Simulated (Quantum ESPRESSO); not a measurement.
# In2Au under changes of volume

One of the cells (22.907 Å³/atom); the others are scaled copies at fixed shape and fractional positions:

```xyz
3
Lattice="0.0000 3.2510 3.2510 3.2510 0.0000 3.2510 3.2510 3.2510 0.0000" Properties=species:S:1:pos:R:3 pbc="T T T"
Au    0.0000    0.0000    0.0000
In    4.8765    4.8765    4.8765
In    1.6255    1.6255    1.6255
```

| Item | Value |
| --- | --- |
| Program | Quantum ESPRESSO 7.5 |
| Functional | PBEsol |
| Potentials or basis | PseudoDojo 0.4 FR PBEsol standard |
| Cutoff | 1034 eV |
| Density cutoff | 4136 eV |
| k mesh | 5 × 5 × 5 |
| Occupations | fermi-dirac, width 0.05 eV |
| Spin | spin-orbit coupling, no magnetisation |

```csv
volume (Å³/atom),energy over the lowest point (meV/atom),pressure (GPa)
21.532,27.22,5.8
21.990,14.25,3.8
22.448,5.92,2.3
22.907,1.44,1.0
23.365,0.00,-0.2
23.823,1.93,-1.4
24.281,?,?
```

Task: What does the run at 24.281 Å³/atom give?

Result: Energy over the lowest point 7.54 meV/atom; pressure -2.6 GPa.

Worked out: A Birch-Murnaghan fit of order 3 (a polynomial in V^(-2/3)) to the other rows has its minimum at 23.31 Å³/atom with B0 = V·E''(V) = 53 GPa and B' = 6.1. It gives 6.19 meV/atom at 24.281 Å³/atom, against the run's 7.54, and -dE/dV = -1.9 GPa, against -2.6.

Energies are extrapolated to zero smearing.

Cost: 7 timed runs behind this (PBEsol single point with spin-orbit coupling; inputs of 3 atoms) took 2.1 to 3 min of wall time each (median 2.7 min), on one thread of Arm Neoverse V1. Launch command: `OMP_NUM_THREADS=1 pw.x -in pw.in > pw.out`. The hosts were shared with other jobs.
